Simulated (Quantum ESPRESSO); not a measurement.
HgS under changes of volume

One of the cells (21.736 Å³/atom); the others are scaled copies at fixed shape and fractional positions:

```
Hg S
1.0
     0.00000    2.79076    2.79076
     2.79076    0.00000    2.79076
     2.79076    2.79076    0.00000
Hg S
1 1
Direct
  0.00000 0.00000 0.00000
  0.50000 0.50000 0.50000
```

Measurements of this composition are mostly on another form, of space group No. 152.

* Program: Quantum ESPRESSO 7.5
* Functional: LDA
* Potentials or basis: GBRV 1.5 LDA
* Cutoff: 612 eV
* Density cutoff: 4898 eV
* k mesh: 8 × 8 × 8
* Occupations: fermi-dirac, width 0.05 eV
* Spin: no spin polarisation

```csv
volume (Å³/atom),energy over the lowest point (meV/atom),pressure (GPa)
20.431,0.00,-2.9
20.866,10.05,-4.5
21.301,24.03,-5.8
21.736,41.37,-7.0
22.170,61.60,-8.0
22.605,84.41,-8.8
23.040,?,?
```

What does the run at 23.040 Å³/atom give?

Energy over the lowest point 109.40 meV/atom; pressure -9.6 GPa.

Worked out: A Birch-Murnaghan fit of order 3 (a polynomial in V^(-2/3)) to the other rows has no minimum within the range. It gives 109.39 meV/atom at 23.040 Å³/atom, against the run's 109.40, and -dE/dV = -9.6 GPa, against -9.6.

Energies are extrapolated to zero smearing.

Cost: 7 timed runs behind this (LDA single point; inputs of 2 atoms) took 12 to 16 s of wall time each (median 15 s), on 2 MPI ranks of Intel Xeon Platinum 8259CL (Skylake/Cascade Lake). Launch command: `OMP_NUM_THREADS=1 mpirun -n 2 pw.x -nk 2 -in pw.in > pw.out`. The hosts were shared, so the times are rough.
